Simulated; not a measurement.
## Li2TiGeO5 — ⁴⁷Ti nuclear quadrupole resonance

Cell: a Materials Project structure (computed, not necessarily an observed phase), atoms as given.

Space group P4/nmm:1 (No. 129); a = 6.6593, c = 4.5525 Å.

| site | Wyckoff | site symmetry | x | y | z |
| --- | --- | --- | --- | --- | --- |
| Li | 4e | ..2/m | 0.7500 | 0.2500 | 0.5000 |
| Ti | 2c | 4mm | 0.0000 | 0.5000 | 0.1044 |
| Ge | 2a | -4m2 | 0.5000 | 0.5000 | 0.0000 |
| O9 | 8i | .m. | 0.5000 | 0.7136 | 0.7685 |
| O11 | 2c | 4mm | 0.5000 | 0.0000 | 0.2726 |

One atom of each set is listed.

The numbers come from a DFT calculation (r2SCAN, plane waves and PAW, scalar-relativistic, 500 eV cutoff, Γ-centred 3×3×5 k-points, Fermi–Dirac smearing 0.02 eV).

⁴⁷Ti: I = 5/2, Q = 302.0 mb (year-2017 value). Static lattice, zero field.

**Question.** The simulated lines lie at 1.38, 2.75 MHz. What are |C_Q|, η and |V_zz| at Ti?

**Answer.** For I = 5/2 and η = 0 the lines are 3|C_Q|/20 and twice that; η pulls their ratio below 2. Here |C_Q| = 9.17 MHz, η = 0.00 and |V_zz| = 1.26 × 10²¹ V/m². The calculation gives V_zz positive; the lines don't show the sign. The site has 5 O at 1.72–1.99 Å.

An axis of threefold or higher order runs through Ti, so V_zz lies along it and η is zero.

At this cell the r2SCAN pressure is -6 GPa, so with r2SCAN the cell would shrink if it were relaxed. The entry's cell may itself be off. The largest force is 0.6 eV/Å, so the atoms aren't at the calculated equilibrium and relaxing them would move these values.

Hardware: 1 thread of Arm Neoverse V2 (aarch64; 8 cores open to the job, memory cap 2.5 GiB, no GPU), a shared host with a load of 0.9 a core. Wall time 31 s, CPU time 31 s, peak memory 0.92 GiB.
